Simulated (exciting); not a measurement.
# ZrS2 (P-3m1) in exciting: settings compared, part 2 of 2

exciting sodium. Earlier steps stand in the parts before.

## Step 3: Band structure, LDA

File input.xml:

```xml
<input>
  <title>ZrS2</title>
  <structure speciespath="./" tshift="false">
    <crystal scale="1">
      <basevect>6.975702040345 0.000000000000 0.000000000000</basevect>
      <basevect>-3.487851020172 6.041135176144 0.000000000000</basevect>
      <basevect>0.000000000000 0.000000000000 11.415981046673</basevect>
    </crystal>
    <species speciesfile="Zr.xml" rmt="2.3">
      <atom coord="0.000000000000 0.000000000000 0.000000000000"/>
    </species>
    <species speciesfile="S.xml" rmt="1.9">
      <atom coord="0.333333333300 0.666666666700 0.237909970000"/>
      <atom coord="0.666666666700 0.333333333300 0.762090030000"/>
    </species>
  </structure>
  <groundstate do="fromscratch" ngridk="8 8 5" rgkmax="7.5" gmaxvr="14" lmaxapw="10" lmaxmat="10" lmaxvr="8" xctype="LDA_PW" stype="Fermi Dirac" swidth="0.00183747" nempty="16" ValenceRelativity="iora*" epsengy="1e-05" epspot="1e-05" maxscl="60" outputlevel="normal"/>
  <properties>
    <bandstructure>
      <plot1d>
        <path steps="80">
          <point coord="0 0 0" label="G"/>
          <point coord="0.5 0 0" label="M"/>
          <point coord="0.3333333333 0.3333333333 0" label="K"/>
          <point coord="0 0 0" label="G"/>
          <point coord="0 0 0.5" label="A"/>
          <point coord="0.5 0 0.5" label="L"/>
          <point coord="0.3333333333 0.3333333333 0.5" label="H"/>
          <point coord="0 0 0.5" label="A" breakafter="true"/>
          <point coord="0.5 0 0.5" label="L"/>
          <point coord="0.5 0 0" label="M" breakafter="true"/>
          <point coord="0.3333333333 0.3333333333 0" label="K"/>
          <point coord="0.3333333333 0.3333333333 0.5" label="H"/>
        </path>
      </plot1d>
    </bandstructure>
    <dos nwdos="300" winddos="-0.6 0.5" inttype="tetra" ngrdos="100" nsmdos="1"/>
    <chargedensityplot>
      <plot3d>
        <box grid="19 19 31">
          <origin coord="0 0 0"/>
          <point coord="1 0 0"/>
          <point coord="0 1 0"/>
          <point coord="0 0 1"/>
        </box>
      </plot3d>
    </chargedensityplot>
    <elfplot>
      <plot3d>
        <box grid="19 19 31">
          <origin coord="0 0 0"/>
          <point coord="1 0 0"/>
          <point coord="0 1 0"/>
          <point coord="0 0 1"/>
        </box>
      </plot3d>
    </elfplot>
    <exccplot>
      <plot3d>
        <box grid="19 19 31">
          <origin coord="0 0 0"/>
          <point coord="1 0 0"/>
          <point coord="0 1 0"/>
          <point coord="0 0 1"/>
        </box>
      </plot3d>
    </exccplot>
  </properties>
</input>
```

Potentials or basis: all-electron LAPW+lo, shipped species files, valence relativity iora*.

On the command line:

```bash
$ OMP_NUM_THREADS=1 exciting_smp
```

INFO.OUT:

```text
================================================================================
EXCITING SODIUM started
[... 10 lines left out ...]

 Lattice vectors (cartesian) :
      6.9757020403      0.0000000000      0.0000000000
     -3.4878510202      6.0411351761      0.0000000000
      0.0000000000      0.0000000000     11.4159810467

 Reciprocal lattice vectors (cartesian) :
      0.9007244390      0.5200334973     -0.0000000000
      0.0000000000      1.0400669947      0.0000000000
      0.0000000000     -0.0000000000      0.5503850507

 Unit cell volume                           :     481.0826721346
 Brillouin zone volume                      :       0.5156082890

 Species :    1 (Zr)
     parameters loaded from                 :    Zr.xml
     name                                   :    zirconium
     nuclear charge                         :     -40.00000000
     electronic charge                      :      40.00000000
     atomic mass                            :  166291.17910000
     muffin-tin radius                      :       2.30000000
     # of radial points in muffin-tin       :     400

     atomic positions (lattice) :
       1 :   0.00000000  0.00000000  0.00000000

 Species :    2 (S)
     parameters loaded from                 :    S.xml
     name                                   :    sulphur
     nuclear charge                         :     -16.00000000
     electronic charge                      :      16.00000000
     atomic mass                            :   58452.74216000
[... 42 lines left out ...]
 Total number of local-orbitals             :      21

 Exchange-correlation type                  :       3
     Perdew-Wang, Phys. Rev. B 45, 13244 (1992)

 Smearing scheme                            :    Fermi-Dirac
[... 19 lines left out ...]
+ SCF iteration number :    1                                                  +
++++++++++++++++++++++++++++++++++++++++++++++++++++++++++++++++++++++++++++++++
 Total energy                               :     -4388.48511572
 _______________________________________________________________
 Fermi energy                               :         0.16188416
 Kinetic energy                             :      4514.90090942
 Coulomb energy                             :     -8744.16637617
 Exchange energy                            :      -153.03668920
 Correlation energy                         :        -6.18295977

 DOS at Fermi energy (states/Ha/cell)       :         0.00000045

 Electron charges :
     core                                   :        48.00000000
     core leakage                           :         0.00107278
     valence                                :        24.00000000
     interstitial                           :         7.59375131
     charge in muffin-tin spheres :
                  atom     1    Zr          :        36.82570080
                  atom     2     S          :        13.79027395
                  atom     3     S          :        13.79027395
     total charge in muffin-tins            :        64.40624869
     total charge                           :        72.00000000

 Estimated fundamental gap                  :         0.06866657
        valence-band maximum at    2      0.1250  0.0000  0.0000
     conduction-band minimum at   30      0.5000  0.0000  0.4000

++++++++++++++++++++++++++++++++++++++++++++++++++++++++++++++++++++++++++++++++
+ SCF iteration number :    2                                                  +
++++++++++++++++++++++++++++++++++++++++++++++++++++++++++++++++++++++++++++++++
 Total energy                               :     -4391.71647172
 _______________________________________________________________
 Fermi energy                               :         0.16706320
 Kinetic energy                             :      4512.11582831
 Coulomb energy                             :     -8744.63257435
 Exchange energy                            :      -153.01858032
 Correlation energy                         :        -6.18114536
[... 334 lines left out ...]
 RMS change in effective potential (target) :  0.156866E-08  ( 0.100000E-04)
 Absolute change in total energy   (target) :  0.905340E-06  ( 0.100000E-04)
 Charge distance                   (target) :  0.350667E-08  ( 0.100000E-04)

++++++++++++++++++++++++++++++++++++++++++++++++++++++++++++++++++++++++++++++++
| Convergency criteria checked for the last 2 iterations                       +
| Convergence targets achieved. Performing final SCF iteration                 +
++++++++++++++++++++++++++++++++++++++++++++++++++++++++++++++++++++++++++++++++
 Total energy                               :     -4391.49019458
 _______________________________________________________________
 Fermi energy                               :         0.17537632
 Kinetic energy                             :      4512.43233721
 Coulomb energy                             :     -8744.73656214
 Exchange energy                            :      -153.00607254
 Correlation energy                         :        -6.17989712

 DOS at Fermi energy (states/Ha/cell)       :         0.00470625

 Electron charges :
     core                                   :        48.00000000
     core leakage                           :         0.00107603
     valence                                :        24.00000000
     interstitial                           :         7.73160648
     charge in muffin-tin spheres :
                  atom     1    Zr          :        37.12218329
                  atom     2     S          :        13.57310512
                  atom     3     S          :        13.57310512
     total charge in muffin-tins            :        64.26839352
     total charge                           :        72.00000000

++++++++++++++++++++++++++++++++++++++++++++++++++++++++++++++++++++++++++++++++
[... 12 lines left out ...]
| EXCITING SODIUM stopped                                                      =
================================================================================
```

LINENGY.OUT:

```text
Species :    1 (Zr), atom :    1
 APW functions :
  l =  0, order =  1 :   0.7850000000
  l =  1, order =  1 :  -0.8000000000
  l =  2, order =  1 :   0.1500000000
  l =  3, order =  1 :   0.1500000000
  l =  3, order =  2 :   0.1500000000
  l =  4, order =  1 :   0.1500000000
[... 11 lines left out ...]
  l = 10, order =  1 :   0.1500000000
  l = 10, order =  2 :   0.1500000000
 local-orbital functions :
[... 40 lines left out ...]

Species :    2 (S), atom :    2
 APW functions :
  l =  0, order =  1 :   0.1500000000
  l =  1, order =  1 :   0.1500000000
  l =  2, order =  1 :   0.1500000000
  l =  2, order =  2 :   0.1500000000
  l =  3, order =  1 :   0.1500000000
  l =  3, order =  2 :   0.1500000000
[... 12 lines left out ...]
  l = 10, order =  1 :   0.1500000000
  l = 10, order =  2 :   0.1500000000
 local-orbital functions :
  l.o. =  1, l =  0, order =  1 :   0.1500000000
  l.o. =  1, l =  0, order =  2 :   0.1500000000
  l.o. =  2, l =  1, order =  1 :   0.1500000000
  l.o. =  2, l =  1, order =  2 :   0.1500000000
```

Results:

- Free energy: -119498.5359 eV
- Band gap on the k mesh: 0.94 eV, indirect (least direct gap 1.53 eV)
- Band gap along the path: 0.91 eV, indirect (least direct gap 1.53 eV)
- All electrons inside the program's atomic spheres: Zr 37.12; S 13.57 (radii Zr 2.3, S 1.9 bohr)

Levels at the corners of the path, in eV from the valence-band top:
```csv
point,band 9,band 10,band 11,band 12,band 13,band 14,band 15,band 16
Γ,-2.78,-0.08,-0.08,-0.05,1.48,1.48,2.31,4.97
M,-2.46,-2.39,-1.69,-1.17,1.09,3.14,3.40,5.66
K,-3.31,-1.99,-1.99,-1.43,2.08,3.10,3.10,4.92
Γ,-2.78,-0.08,-0.08,-0.05,1.48,1.48,2.31,4.97
A,-2.76,-1.65,-0.18,-0.18,1.46,1.46,2.63,5.27
L,-2.57,-2.23,-0.97,-0.79,0.91,3.14,3.40,5.26
H,-3.08,-1.88,-1.75,-1.75,2.18,2.83,2.83,5.46
A,-2.76,-1.65,-0.18,-0.18,1.46,1.46,2.63,5.27
L,-2.57,-2.23,-0.97,-0.79,0.91,3.14,3.40,5.26
M,-2.46,-2.39,-1.69,-1.17,1.09,3.14,3.40,5.66
K,-3.31,-1.99,-1.99,-1.43,2.08,3.10,3.10,4.92
H,-3.08,-1.88,-1.75,-1.75,2.18,2.83,2.83,5.46
```

States per cell in windows of 1 eV (zero at the valence-band top; states under -8 eV left out):
```tsv
from (eV)	total
-8.0	0.00
-7.0	0.00
-6.0	0.00
-5.0	0.47
-4.0	2.95
-3.0	3.95
-2.0	2.89
-1.0	1.53
0.0	0.05
1.0	2.02
2.0	2.12
3.0	1.88
4.0	2.07
5.0	1.90
6.0	0.79
7.0	2.34
```

## Step 4: Against experiment

Step 2. Against the measured gap of ZrS2, 1.68 eV (indirect; quoted in “Stress-Tuned Optical Transitions in Layered 1T-MX2 (M= Hf, Zr, Sn; X= S, Se) Crystals”, 2022, arxiv:2210.12074), the calculated 1.03 eV is off by -0.65 eV. Spin-orbit coupling on Zr is left out. The value is that of PBE, without temperature or zero-point motion. Semilocal functionals fall short of measured gaps as a rule. The cell is a database's relaxed one, not the measured one, which moves gaps too.

Step 3. Against the measured gap of ZrS2, 1.68 eV (indirect; quoted in “Stress-Tuned Optical Transitions in Layered 1T-MX2 (M= Hf, Zr, Sn; X= S, Se) Crystals”, 2022, arxiv:2210.12074), the calculated 0.91 eV is off by -0.77 eV. Spin-orbit coupling on Zr is left out. The value is that of LDA, without temperature or zero-point motion. Semilocal functionals fall short of measured gaps as a rule. The cell is a database's relaxed one, not the measured one, which moves gaps too.
